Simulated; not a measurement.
# AlGaAs2 (R3m): a series of runs, part 2 of 2

The steps go on from the part before.

## Step 3: Relaxation of cell and atoms, PBEsol+D3(BJ)

input.yaml reads:

```yaml
crystal:
  lattice:
    - [2.0056614335, 1.1579691685, 6.5458783057]
    - [-2.0056614335, 1.1579691685, 6.5458783057]
    - [0.0, -2.3159383371, 6.5458783057]
  atoms:
    - { symbol: As, position: [0.37473107, 0.37473107, 0.37473107] }
    - { symbol: As, position: [0.87515576, 0.87515576, 0.87515576] }
    - { symbol: Ga, position: [0.49987105, 0.49987105, 0.49987105] }
    - { symbol: Al, position: [0.00024112, 0.00024112, 0.00024112] }
hamiltonian:
  xc: pbesol
  pseudopotentials: { kind: paw }
  dispersion: d3bj
kpoints:
  mp_grid: { grid: [8, 8, 8] }
scf:
  occupations: { method: fermi_dirac, width: 0.05 }
output:
  forces: true
  stress: true
  eigenvalues: true
relax:
  f_tol: 0.01
  max_steps: 40
  cell: { stress_tol: 0.05 }
```

Potentials or basis: built-in PAW.

Run with:

```sh
$ dft run input.yaml --threads 2 --pin off --max-ram 5632MiB --backend cpu --events-out ev --progress --plain --runs-dir out
```

Log:

```text
Warning: RAYON_NUM_THREADS=2 ignored (pool sized by the plan → 2); use --threads N
basis.fft_grid_basis auto: the FFT boxes are laid along the combinations [[1, 0, -1], [0, 1, -1], [0, 0, 1]] of the cell's own vectors, 4.011, 4.011 and 6.943 Å long. The dense box has 27×27×48 points. Along the cell's own vectors, as sized, it would have 48×48×48, 3.16 times as many. Of the 6 symmetry operations that the crystal satisfies within crystal.symmetry.tolerance (time reversal apart; of a slab, those that keep its plane) the dense box along the cell's own vectors carries 6, and the one as laid loses 4 of those. basis.fft_grid_basis: typed keeps the cell's own vectors: state it where this run's energies or levels are differenced outside the engine with another run's, or held beside a run that keeps those vectors.
Engine: dft, x86_64-unknown-linux-gnu
Pseudopotentials: kind: paw
Pseudopotential: As, paw, valence charge 15, recommended cutoff 420 eV (normal), As.paw
Pseudopotential: Ga, paw, valence charge 13, recommended cutoff 420 eV (normal), Ga.paw
Pseudopotential: Al, paw, valence charge 3, recommended cutoff 420 eV (normal), Al.paw
Functional definition: PBEsol
  exchange = pbesol_x
  correlation = pbesol_c
Crystal: 4 atoms, lattice volume = 91.217 Å³
Basis set: ecut = 420 eV, 1779 PW (Γ), FFT grids on a1−a3, a2−a3, a3, exchange–correlation on 54×54×96 points (8 copies of the dense FFT grid, shifted against one another)
Bands: 28, of which v1, the nominal top of the filled ones, is band 23 counted from 1 (22 counted from 0)
Symmetry: 6 space group operations
Space group: R3m (ITA 160), of the structure as read, at distance tolerance 4.5e-5 Å
k-points: 65 of 512 (time reversal used)
Non-local potential: As, projectors of the file, l = 0: 2, l = 1: 2, l = 2: 3, l = 3: 1
Non-local potential: Ga, projectors of the file, l = 0: 2, l = 1: 2, l = 2: 3, l = 3: 1
Non-local potential: Al, projectors of the file, l = 0: 2, l = 1: 2, l = 2: 1
PAW form: soft (Blöchl's): semilocal exchange-correlation on the pseudo side does not see the compensation charge
PAW frozen core: As, regenerated for the run's functional, and the local potential with it (the file was generated under x = pbe(κ = 0.804, μ = 0.2195149727645171), c = pbe(β = 0.06672455060314922))
PAW frozen core: Ga, regenerated for the run's functional, and the local potential with it (the file was generated under x = pbe(κ = 0.804, μ = 0.2195149727645171), c = pbe(β = 0.06672455060314922))
PAW frozen core: Al, regenerated for the run's functional, and the local potential with it (the file was generated under x = pbe(κ = 0.804, μ = 0.2195149727645171), c = pbe(β = 0.06672455060314922))
PAW one-centre angular grid: As, 590 points (default); XC on 64 Gauss nodes
PAW one-centre angular grid: Ga, 590 points (default); XC on 64 Gauss nodes
PAW one-centre angular grid: Al, 110 points (default); XC on 64 Gauss nodes
Initial density: superposition of atomic densities (neutral atoms: chi_scale 0, normalization atom), corrected by the library's trained network
Initial wavefunctions: pseudopotential atomic-orbital guess
Functional: x = pbesol(κ = 0.804, μ = 0.12345679012345678), c = pbesol(β = 0.046)
SCF iter   1: F=—  HF=-13896.457700 eV  |F-HF|=—  |Δ(HF+E_count)|=         —  Δρ=3.02e-3  dr2=1.59e-2  ethr=1.77e-3  ⟨swp⟩=6.2  Hψ=7942  notcnv=0
preconditioner: auto → Resta (q_TF=auto, 2.434 Å⁻¹)  ε∞=3.5  [insulator: Δε(μ)=0.778 eV  Ē_g=12.484 eV  σ=0.050 eV  W_gap=1.00  n_scr=28 (ndim 8)  ℏωp=19.8 eV  f_vac=0.039  D(μ)=0.00/eV (n_scr^D=0)  ε∞_Penn≈3.5]
SCF iter   2: F=—  HF=-13896.452465 eV  |F-HF|=—  |Δ(HF+E_count)|=   5.24e-3  Δρ=1.63e-3  dr2=4.13e-3  ethr=3.45e-5  ⟨swp⟩=2.3  Hψ=3806  notcnv=0  defer=9
SCF iter   3: F=—  HF=-13896.451886 eV  |F-HF|=—  |Δ(HF+E_count)|=   5.79e-4  Δρ=5.65e-4  dr2=4.56e-4  ethr=8.97e-6  ⟨swp⟩=2.0  Hψ=2607  notcnv=0  defer=10
SCF iter   4: F=—  HF=-13896.451883 eV  |F-HF|=—  |Δ(HF+E_count)|=   3.26e-6  Δρ=2.35e-4  dr2=7.18e-5  ethr=9.92e-7  ⟨swp⟩=2.0  Hψ=2617  notcnv=0  defer=10
SCF iter   5: F=—  HF=-13896.451854 eV  |F-HF|=—  |Δ(HF+E_count)|=   2.93e-5  Δρ=1.12e-4  dr2=1.01e-5  ethr=1.56e-7  ⟨swp⟩=2.0  Hψ=2620  notcnv=0  defer=12
[... 35 lines left out ...]
SCF iter   5: F=—  HF=-13896.470760 eV  |F-HF|=—  |Δ(HF+E_count)|=   1.46e-9  Δρ=8.99e-7  dr2=8.93e-10  ethr=6.52e-12  ⟨swp⟩=2.0  Hψ=2675  notcnv=0
SCF iter   6: F=—  HF=-13896.470760 eV  |F-HF|=—  |Δ(HF+E_count)|=  9.02e-10  Δρ=2.04e-7  dr2=6.25e-11  ethr=1.94e-12  ⟨swp⟩=2.9  Hψ=3360  notcnv=0
SCF iter   7: F=-13896.470760 eV  HF=-13896.470760 eV  |F-HF|=3.64e-12  |Δ(HF+E_count)|=  5.46e-11  Δρ=3.97e-8  dr2=1.28e-12  ethr=1.00e-12  ⟨swp⟩=4.0  Hψ=6124  notcnv=0
SCF 4 converged in 7 iterations: F = -13896.470760 eV  dr2 = 1.28e-12
relax step   4: F+E_penalty+E_count = -13896.47075953 eV  Δ(F+E_penalty+E_count) = +4.658e-4 eV  max|allowed force component| = 2.408e-3 eV/Å  Δτ_max = 0.0000 Å  P = +0.009 GPa  Ω = 88.481 Å³  stress off target by 1.23e-2 GPa  SCF on the basis re-selected at this cell (its energy is not comparable with the rows above)  (7 SCF iters)
basis re-selected at this cell: Δ(F+E_penalty+E_count) = +4.658e-4 eV, ΔP = -0.004 GPa vs the last step (what re-selecting the basis moved, of the pressure what is left beyond the Pulay correction that the steps carried, after the strain that the cell walked since its last selection, with what the two solves' SCF thresholds leave and, on support functions, any second-order correction that the steps lacked; it is no measure of the basis error at this ecutwfc). This SCF's stress stands 1.23e-2 GPa from its target on what of the cell is left free (relax.cell.stress_tol is 5.00e-2 GPa) and its largest allowed force component is 2.41e-3 eV/Å (relax.f_tol is 1.00e-2 eV/Å): within both
SCF converged after 7 iterations
Free energy (F): -13896.470760 eV
Harris-Foulkes:  -13896.470760 eV  (|F-HF|=3.64e-12)
Internal energy: -13896.470759 eV  (E = F + TS)
E sigma→0 (E₀):  -13896.470759 eV
Entropy (-TS):   -0.000001 eV (-0.000 meV/atom)
Fermi energy:    7.979983 eV
--- Per-component energies (eV) ---
  E_band       = -580.286778
  E_kinetic    = 347.499540
  E_local      = -6340.393766  (includes V_loc(G=0)·N_el)
  E_nonlocal   = -899.694319
  E_hartree    = 3256.486904
  E_xc         = -265.922838
  E_vxc        = -246.675376  (∫ρ·V_xc dr)
  E_paw        = -5991.082481  (= ΣΔE_a)
  E_vpaw       = 46.003459  (= ΣTr[D̂ρ^β])
  E_aug_tail   = -0.000091  (compensation charges beyond the density's cutoff)
  E_ewald      = -4004.978461
  E_disp       = -1.200222  (pairwise vdW)
  E_core_change = 2.814974  (= ΣΔE_core)
  E_smearing   = -0.000001  (= −TS)
  E_closure    = -0.000000  (closes the sum)
  Σ components = -13896.470760   (vs F -13896.470760, Δ=0.00e0)
--- Forces (eV/Å), atoms counted from 1 ---
  atom   1  As     0.00000000    -0.00000000     0.00112312
  atom   2  As     0.00000000     0.00000000    -0.00240786
  atom   3  Ga     0.00000000    -0.00000000     0.00144042
  atom   4  Al     0.00000000     0.00000000    -0.00015643
  max |Σ_I F_I| component: 7.62e-7 eV/Å
--- Stress (GPa, compression-positive) ---
        0.012332       0.000000      -0.000000
        0.000000       0.012332       0.000000
       -0.000000       0.000000       0.003496
  P = ⅓ Tr σ = 0.0094 GPa (0.094 kbar)
--- Band table (eV; the first three rows and the last of 65) ---
  k-point 0: bands = ["-27.4453", "-27.4453", "-27.4223", "-27.4199", "-27.4199", "-27.2887", "-27.2755", "-27.2755", "-27.2570", "-27.2570", "-7.2178", "-7.1602", "-7.1602", "-7.0895", "-7.0895", "-5.0413", "-3.3519", "1.1941", "6.4155", "6.4155", "7.4265", "7.4501", "7.4501", "8.4344", "9.4483", "11.4470", "11.4482", "11.4482"]
  k-point 1: bands = ["-27.4453", "-27.4450", "-27.4222", "-27.4200", "-27.4199", "-27.2886", "-27.2756", "-27.2755", "-27.2570", "-27.2568", "-7.2184", "-7.1653", "-7.1558", "-7.0919", "-7.0891", "-4.8802", "-3.2531", "1.3160", "5.3078", "5.9857", "6.2197", "7.0775", "7.1616", "9.6114", "10.3253", "11.1685", "11.8211", "11.9928"]
  k-point 2: bands = ["-27.4453", "-27.4445", "-27.4219", "-27.4201", "-27.4199", "-27.2883", "-27.2758", "-27.2755", "-27.2570", "-27.2563", "-7.2269", "-7.1695", "-7.1460", "-7.0972", "-7.0874", "-4.4218", "-3.0096", "1.5491", "3.8930", "4.2098", "5.8401", "6.3970", "6.4129", "9.9367", "10.4651", "11.2379", "12.9661", "13.0285"]
  k-point 64: bands = ["-27.4453", "-27.4453", "-27.4223", "-27.4199", "-27.4199", "-27.2887", "-27.2755", "-27.2755", "-27.2570", "-27.2570", "-7.2198", "-7.1602", "-7.1602", "-7.0895", "-7.0895", "-4.5432", "-4.1915", "3.3087", "3.9373", "6.6997", "6.6997", "6.9883", "6.9883", "9.1263", "9.8586", "12.1132", "12.1132", "12.2736"]
--- Relaxed structure (3 steps of the walk, 3 accepted, 1 SCFs on fresh bases) ---
  F+E_penalty+E_count = -13896.47075953 eV   max|allowed force component| = 2.408e-3 eV/Å   (the final SCF, on the basis selected at the relaxed cell)
  cell:  # Å, volume = 88.4806 Å³
    - [1.9851655240322224, 1.1461358496694658, 6.481325334907678]
    - [-1.9851655240322224, 1.1461358496694658, 6.481325334907678]
    - [0.0, -2.2922716993884396, 6.481325334898923]
  atoms:
    - { symbol: As, position: [0.37489014919386776, 0.37489014919386776, 0.3748901491938677] }
    - { symbol: As, position: [0.8750077169663891, 0.8750077169663891, 0.875007716966389] }
    - { symbol: Ga, position: [0.4998596336452627, 0.4998596336452627, 0.49985963364526265] }
    - { symbol: Al, position: [0.0002415001944805694, 0.0002415001944805694, 0.0002415001944805694] }
```

Run time: 18 s. Hardware: 2 threads of Intel Xeon 6975P-C (Granite Rapids), shared host; peak memory 0.48 GiB.

Results:

* Free energy: -13896.4708 eV
* Relaxed volume: 22.12 Å³/atom
* Relaxed cell: a = 6.875 Å, b = 6.875 Å, c = 6.875 Å, α = 33.57°, β = 33.57°, γ = 33.57°
* Space group after relaxing (to 0.05 Å): R3m (No. 160)
* Energy gained by relaxing: 4.7 meV/atom
* Ionic steps: 4
* Pressure after relaxing: 0.0 GPa
* Band gap on the k mesh: 0.98 eV, direct

Forces in eV/Å, atoms in the order of the input:
```
As   0.000  0.000  0.001
As   0.000  0.000 -0.002
Ga   0.000  0.000  0.001
Al   0.000  0.000  0.000
```

The path:
```
step  energy change (eV)  largest force (eV/Å)  volume (Å³)
   1              0.0000                0.0394        91.22
   2             -0.0191                0.0021        88.78
   3             -0.0194                0.0024        88.48
   4             -0.0189                0.0024        88.48
```

Final structure:
```cif
data_structure
_symmetry_space_group_name_H-M 'P 1'
_symmetry_Int_Tables_number 1
_cell_length_a 6.8747
_cell_length_b 6.8747
_cell_length_c 6.8747
_cell_angle_alpha 33.568
_cell_angle_beta 33.568
_cell_angle_gamma 33.568
_cell_volume 88.48
loop_
_atom_site_label
_atom_site_type_symbol
_atom_site_fract_x
_atom_site_fract_y
_atom_site_fract_z
_atom_site_occupancy
As1 As 0.37489 0.37489 0.37489 1
As2 As 0.87501 0.87501 0.87501 1
Ga1 Ga 0.49986 0.49986 0.49986 1
Al1 Al 0.00024 0.00024 0.00024 1
```

Levels at points of the mesh, in eV from the valence-band top:
```
              k point  band 21  band 22  band 23  band 24  band 25  band 26
   (0.00, 0.00, 0.00)    -0.02     0.00     0.00     0.98     2.00     4.00
  (0.00, 0.00, -0.50)    -2.99    -1.95    -1.84     2.21     2.38     4.92
 (0.00, -0.50, -0.50)    -2.51    -1.02    -1.02     1.23     1.37     2.15
(-0.50, -0.50, -0.50)    -0.75    -0.46    -0.46     1.68     2.41     4.66
```

Caveat: the plane-wave basis is chosen anew once the cell has moved, so the energies of steps on either side of that aren't comparable; the PAW data sets come from PBE, with cores solved anew for the run's functional, which leaves a small shift of forces and pressure.

## Step 4: Relaxation of cell and atoms, PBEsol+D3(BJ)-ATM

input.yaml: that of step 3 with these lines changed.

```diff
@@ -13,3 +13,3 @@
   pseudopotentials: { kind: paw }
-  dispersion: d3bj
+  dispersion: d3bjatm
 kpoints:
```

Potentials or basis: built-in PAW.

Run with:

```sh
$ dft run input.yaml --threads 2 --pin off --max-ram 5632MiB --backend cpu --events-out ev --progress --plain --runs-dir out
```

Log:

```text
Warning: RAYON_NUM_THREADS=2 ignored (pool sized by the plan → 2); use --threads N
basis.fft_grid_basis auto: the FFT boxes are laid along the combinations [[1, 0, -1], [0, 1, -1], [0, 0, 1]] of the cell's own vectors, 4.011, 4.011 and 6.943 Å long. The dense box has 27×27×48 points. Along the cell's own vectors, as sized, it would have 48×48×48, 3.16 times as many. Of the 6 symmetry operations that the crystal satisfies within crystal.symmetry.tolerance (time reversal apart; of a slab, those that keep its plane) the dense box along the cell's own vectors carries 6, and the one as laid loses 4 of those. basis.fft_grid_basis: typed keeps the cell's own vectors: state it where this run's energies or levels are differenced outside the engine with another run's, or held beside a run that keeps those vectors.
[... 8 set-up lines as earlier in the session ...]
Crystal: 4 atoms, lattice volume = 91.217 Å³
[... 95 lines left out ...]
        0.009920       0.000000       0.000000
        0.000000       0.009920       0.000000
        0.000000       0.000000       0.001430
  P = ⅓ Tr σ = 0.0071 GPa (0.071 kbar)
--- Band table (eV; the first three rows and the last of 65) ---
  k-point 0: bands = ["-27.4833", "-27.4833", "-27.4604", "-27.4581", "-27.4581", "-27.3275", "-27.3144", "-27.3144", "-27.2959", "-27.2959", "-7.2526", "-7.1958", "-7.1958", "-7.1257", "-7.1257", "-5.0603", "-3.3803", "1.1700", "6.3787", "6.3787", "7.3861", "7.4096", "7.4096", "8.3754", "9.3908", "11.4034", "11.4047", "11.4047"]
  k-point 1: bands = ["-27.4833", "-27.4831", "-27.4603", "-27.4582", "-27.4581", "-27.3273", "-27.3144", "-27.3143", "-27.2959", "-27.2957", "-7.2532", "-7.2007", "-7.1914", "-7.1281", "-7.1254", "-4.9000", "-3.2819", "1.2909", "5.2737", "5.9438", "6.1838", "7.0389", "7.1221", "9.5566", "10.2692", "11.1250", "11.7787", "11.9471"]
  k-point 2: bands = ["-27.4834", "-27.4826", "-27.4600", "-27.4583", "-27.4581", "-27.3270", "-27.3146", "-27.3143", "-27.2959", "-27.2951", "-7.2616", "-7.2049", "-7.1817", "-7.1333", "-7.1236", "-4.4436", "-3.0397", "1.5210", "3.8651", "4.1731", "5.8057", "6.3609", "6.3758", "9.8931", "10.4182", "11.1864", "12.9186", "12.9799"]
  k-point 64: bands = ["-27.4833", "-27.4833", "-27.4604", "-27.4581", "-27.4581", "-27.3275", "-27.3144", "-27.3144", "-27.2959", "-27.2959", "-7.2545", "-7.1958", "-7.1958", "-7.1257", "-7.1257", "-4.5641", "-4.2151", "3.2746", "3.9032", "6.6622", "6.6622", "6.9496", "6.9496", "9.0737", "9.8062", "12.0685", "12.0685", "12.2282"]
--- Relaxed structure (3 steps of the walk, 3 accepted, 1 SCFs on fresh bases) ---
  F+E_penalty+E_count = -13896.40377753 eV   max|allowed force component| = 2.457e-3 eV/Å   (the final SCF, on the basis selected at the relaxed cell)
  cell:  # Å, volume = 88.7668 Å³
    - [1.9873028499875578, 1.147369835385107, 6.488314425485716]
    - [-1.9873028499875578, 1.147369835385107, 6.488314425485716]
    - [-7.468256276636862e-34, -2.2947396708197747, 6.488314425476951]
  atoms:
    - { symbol: As, position: [0.37488902768481674, 0.37488902768481674, 0.37488902768481674] }
    - { symbol: As, position: [0.8750088626884457, 0.8750088626884457, 0.8750088626884456] }
    - { symbol: Ga, position: [0.4998581500461495, 0.4998581500461495, 0.4998581500461495] }
    - { symbol: Al, position: [0.00024295958058825377, 0.00024295958058825377, 0.00024295958058825377] }
```

It took 20 s on 2 threads of Intel Xeon 6975P-C (Granite Rapids), shared host; peak memory 0.49 GiB.

What came out:

| Property | Result |
| --- | --- |
| Free energy | -13896.4038 eV |
| Relaxed volume | 22.19 Å³/atom |
| Relaxed cell | a = 6.882 Å, b = 6.882 Å, c = 6.882 Å, α = 33.57°, β = 33.57°, γ = 33.57° |
| Space group after relaxing (to 0.05 Å) | R3m (No. 160) |
| Energy gained by relaxing | 3.8 meV/atom |
| Ionic steps | 4 |
| Pressure after relaxing | 0.0 GPa |
| Band gap on the k mesh | 0.97 eV, direct |

Forces in eV/Å, atoms in the order of the input:
```
As   0.000  0.000  0.001
As   0.000  0.000 -0.002
Ga   0.000  0.000  0.002
Al   0.000  0.000  0.000
```

Step by step:
```csv
step,energy change (eV),largest force (eV/Å),volume (Å³)
1,0.0000,0.0395,91.22
2,-0.0154,0.0023,89.03
3,-0.0156,0.0025,88.77
4,-0.0152,0.0025,88.77
```

Final structure:
```
CELL_PARAMETERS angstrom
1.98730 1.14737 6.48831
-1.98730 1.14737 6.48831
0.00000 -2.29474 6.48831
ATOMIC_POSITIONS crystal
As 0.37489 0.37489 0.37489
As 0.87501 0.87501 0.87501
Ga 0.49986 0.49986 0.49986
Al 0.00024 0.00024 0.00024
```

Caveat: the plane-wave basis is chosen anew once the cell has moved, so the energies of steps on either side of that aren't comparable; the PAW data sets come from PBE, with cores solved anew for the run's functional, which leaves a small shift of forces and pressure.

## Step 5: Relaxation of cell and atoms, PBEsol+D4

input.yaml: that of step 4 with these lines changed.

```diff
@@ -13,3 +13,3 @@
   pseudopotentials: { kind: paw }
-  dispersion: d3bjatm
+  dispersion: d4
 kpoints:
@@ -22,2 +22,6 @@
   eigenvalues: true
+  write_density: true
+  write_potential: true
+  elf: true
+  volumetric_format: npy
 relax:
```

Run with:

```sh
$ dft run input.yaml --threads 2 --pin off --max-ram 5632MiB --backend cpu --events-out ev --progress --plain --runs-dir out
```

It took 18 s on 2 threads of Intel Xeon 6975P-C (Granite Rapids), shared host; peak memory 0.5 GiB.

It converged, with:

* Free energy: -13896.1554 eV
* Relaxed volume: 22.31 Å³/atom
* Relaxed cell: a = 6.895 Å, b = 6.895 Å, c = 6.895 Å, α = 33.57°, β = 33.57°, γ = 33.57°
* Space group after relaxing (to 0.05 Å): R3m (No. 160)
* Energy gained by relaxing: 2.4 meV/atom
* Ionic steps: 4
* Pressure after relaxing: 0.0 GPa
* Band gap on the k mesh: 0.93 eV, direct

Forces in eV/Å, atoms in the order of the input:
```
As   0.000  0.000  0.001
As   0.000  0.000 -0.003
Ga   0.000  0.000  0.002
Al   0.000  0.000  0.000
```

The path:
| step | energy change (eV) | largest force (eV/Å) | volume (Å³) |
| --- | --- | --- | --- |
| 1 | 0.0000 | 0.0390 | 91.22 |
| 2 | -0.0099 | 0.0026 | 89.47 |
| 3 | -0.0100 | 0.0026 | 89.25 |
| 4 | -0.0097 | 0.0026 | 89.25 |

Final structure:
```
As Ga Al
1.0
     1.99094    1.14947    6.50006
    -1.99094    1.14947    6.50006
     0.00000   -2.29894    6.50006
As Ga Al
2 1 1
Direct
  0.37488 0.37488 0.37488
  0.87501 0.87501 0.87501
  0.49986 0.49986 0.49986
  0.00025 0.00025 0.00025
```

Levels at points of the mesh, in eV from the valence-band top:
```
              k point  band 20  band 21  band 22  band 23  band 24  band 25  band 26  band 27
   (0.00, 0.00, 0.00)    -1.02    -0.02     0.00     0.00     0.93     1.95     3.99     3.99
  (0.00, 0.00, -0.50)    -3.16    -2.96    -1.93    -1.82     2.21     2.38     4.89     4.98
 (0.00, -0.50, -0.50)    -2.49    -2.48    -1.01    -1.01     1.23     1.37     2.14     4.60
(-0.50, -0.50, -0.50)    -0.74    -0.74    -0.46    -0.46     1.64     2.38     4.65     4.65
```

Caveat: the plane-wave basis is chosen anew once the cell has moved, so the energies of steps on either side of that aren't comparable; the PAW data sets come from PBE, with cores solved anew for the run's functional, which leaves a small shift of forces and pressure. A hybrid or GW would open this gap; PBEsol tends to underestimate it.

## Step 6: Summary

```tsv
level	gap on the mesh (eV)	pressure (GPa)	relaxed volume (Å³/atom)
PBEsol	0.82	0.0	22.77
PBEsol+D3(BJ)	0.98	0.0	22.12
PBEsol+D3(BJ)-ATM	0.97	0.0	22.19
PBEsol+D4	0.93	0.0	22.31
```

Alike in all rows: task relaxation of cell and atoms; potentials or basis built-in PAW; no spin polarisation; cell relaxed; k mesh 8 × 8 × 8; cutoff (eV) 420; smearing fermi-dirac 0.05 eV.

Caveats: the plane-wave basis is chosen anew once the cell has moved, so the energies of steps on either side of that aren't comparable; the PAW data sets come from PBE, with cores solved anew for the run's functional, which leaves a small shift of forces and pressure.

Absolute energies hang on the potentials; compare differences alone.
